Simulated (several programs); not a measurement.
# Many methods on one cell: LuN (rocksalt)

Measured values to be reproduced:
- volume: 13.45 Å³ an atom (from the lattice constants; a axis; “Pressure-induced formation of cubic lutetium hydrides derived from trigonal LuH3”; literature value quoted from a cited reference; 2023; arxiv:2304.04310)

LuN built on the rocksalt prototype, relaxed with r2SCAN in the unnamed code, was computed with several methods. Space group Fm-3m (No. 225), cubic; a = 4.738 Å in the conventional setting, 13.29 Å³ an atom. Lu is surrounded by 6 N at 2.37 Å; N is surrounded by 6 Lu at 2.37 Å. No spin polarisation and no zero-point or thermal motion.

Space group Fm-3m (No. 225). a = 4.738 Å, b = 4.738 Å, c = 4.738 Å, α = 90.00°, β = 90.00°, γ = 90.00°
```tsv
atom	site	symmetry	x	y	z
Lu	4a	m-3m	0.0000	0.0000	0.0000
N	4b	m-3m	0.5000	0.0000	0.0000
```

Gaps and times are for a single point on this cell; volume and bulk modulus come from each method's own relaxation or energy curve at fixed shape. Times are rough, from shared hosts (Arm Neoverse N1; Arm Neoverse V1). The energy curve of PM7 (MOPAC) is jagged, so its SCF state, and with it the gap, is in doubt. A star marks a curve whose lowest point is an end point. PM6 (MOPAC), PM7 (MOPAC), GFN1-xTB (tblite), GFN2-xTB (tblite) treat a cluster of cells at its zone centre, which samples few k points: where these miss a band edge, the gap comes out too large for that reason alone. Gaps from k meshes are read at a limited set of points (mesh, symmetry points, PBE's band edges), so each method's own least gap may be somewhat smaller. xTB and the PM methods were fitted mostly to molecules, and can miss a solid's gap by electronvolts. Times of the plane-wave ladder aren't listed, since it ran on unlike processors and cards. d marks a direct gap, i an indirect one (no mark: not told apart), a dash a value that wasn't computed or didn't pass its checks.

| method | kind | gap (eV) | own volume (Å³/atom) | bulk modulus (GPa) | atoms computed | processor time |
| --- | --- | --- | --- | --- | --- | --- |
| PBEsol | semilocal | – | 12.99 | – | 2 | – |
| light PBE (260 eV and a coarse mesh) | light plane-wave | overlap 0.06 | – | – | 2 | 0.71 s |
| PBE | semilocal | overlap 0.15 | 13.49 | 170 | 2 | – |
| LDA | semilocal | overlap 0.27 | 12.62 | – | 2 | – |
| r2SCAN | semilocal | 0.20 i | 13.29 | 185 | 2 | – |
| GFN1-xTB (tblite) | tight binding | 0.06 | – | – | cluster | – |
| GFN2-xTB (tblite) | tight binding | 0.27 | 14.82* | 47* | cluster | – |
| PBE+SOC | semilocal | overlap 0.19 | – | – | 2 | – |
| PM6 (MOPAC) | semi-empirical | 5.22 | – | – | cluster | – |
| PM7 (MOPAC) | semi-empirical | 3.08 | – | – | cluster | – |
| PBE0 | hybrid | 1.50 i | – | – | 2 | – |
| HSE06 | hybrid | 0.85 i | 13.47 | – | 2 | – |
| HSE06+SOC | hybrid | 0.79 i | – | – | 2 | – |

Against HSE06 (0.85 eV) and with closed or daggered gaps left aside, the nearest gap at the points sampled is that of HSE06+SOC (-0.06 eV) and the farthest that of PM6 (MOPAC) (+4.37 eV). HSE06 is only a yardstick of convenience, and nearness to it can be luck.

Volumes against r2SCAN's: PBEsol -2.3 %, PBE +1.5 %, LDA -5.0 %, HSE06 +1.3 %.

Runs without a result: PBE/single zeta (GPAW) (single point).

With PBE the bands overlap or touch, or nearly. Semilocal functionals can close a real gap, so this doesn't show a metal; small gaps of other methods may in turn close between the points read or with spin-orbit coupling, and the solid may be a semimetal.

Comparison with experiment:
- Volume, measured 13.45 Å³ an atom: PBEsol -3.4 %, PBE +0.3 %, LDA -6.1 %, r2SCAN -1.2 %, HSE06 +0.1 %.
The calculations are for a static lattice; samples hold vibrations, temperature and, in optical gaps, excitons. A measured value is shown where most reports agree with it, and only for the quantities listed.

Only the rows marked +SOC include spin-orbit coupling.
